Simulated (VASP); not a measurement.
Wanted: the native input for a VASP 6.6.1 run.

```yaml
Task: single point
Functional: r2SCAN
Potentials_or_basis: VASP PAW PBE potentials, release 64 (Ti_sv, O)
Cutoff: 520 eV
k_mesh: 10 × 10 × 10
Occupations: gaussian, width 0.1 eV
Spin: no spin polarisation
Further_INCAR_settings: ALGO = Normal; EDIFF = 1e-06; NBANDS = 36
```

The structure of TiO lies in POSCAR:

```
TiO
1.0
    4.0352900000      0.0000000000      0.0000000000
    0.0000000000      4.0352900000      0.0000000000
    0.0000000000      0.0000000000      4.0352900000
Ti O
3 3
Direct
    0.5000000000      0.5000000000      0.0000000000
    0.0000000000      0.5000000000      0.5000000000
    0.5000000000      0.0000000000      0.5000000000
    0.0000000000      0.5000000000      0.0000000000
    0.5000000000      0.0000000000      0.0000000000
    0.0000000000      0.0000000000      0.5000000000
```

The cell comes from a database or a generator and needn't be the stable form of this composition.

The input as run:

INCAR

```
ALGO     = Normal         # electronic algorithm
EDIFF    = 1E-6           # SCF threshold, eV
ENCUT    = 520            # plane-wave cutoff, eV
ISIF     = 2              # what is computed and relaxed
ISMEAR   = 0              # smearing method
LASPH    = T              # aspherical terms in the spheres
LCHARG   = F              # write CHGCAR
LMIXTAU  = T            
LREAL    = F              # projectors in reciprocal space
LWAVE    = F              # write WAVECAR
METAGGA  = R2SCAN         # meta-GGA
NBANDS   = 36             # bands
NELM     = 80             # most SCF steps
PREC     = Accurate       # precision mode
SIGMA    = 0.1            # smearing width, eV
```

KPOINTS

```
k-points
0
Gamma
  10 10 10
```

Potentials or basis: VASP PAW PBE potentials, release 64 (Ti_sv, O).

Command:

```sh
$ cat potpaw_PBE.64/Ti_sv/POTCAR potpaw_PBE.64/O/POTCAR > POTCAR
$ mpirun -np 1 vasp_std > vasp.out
```

Results of the run:

```json
{
 "Pressure": "4.9 GPa",
 "Band gap on the k mesh": "none (metal or under the smearing width)"
}
```

Caveat: the PAW data sets were made with another functional, which shifts forces and pressure a little; semilocal functionals often make such compounds metallic where correlation or magnetic order opens a gap, which also shifts bond lengths.

Wall time 7.5 min on 1 thread of Intel(R) Xeon(R) 6975P-C (Granite Rapids) (shared host), peak memory 0.24 GiB.
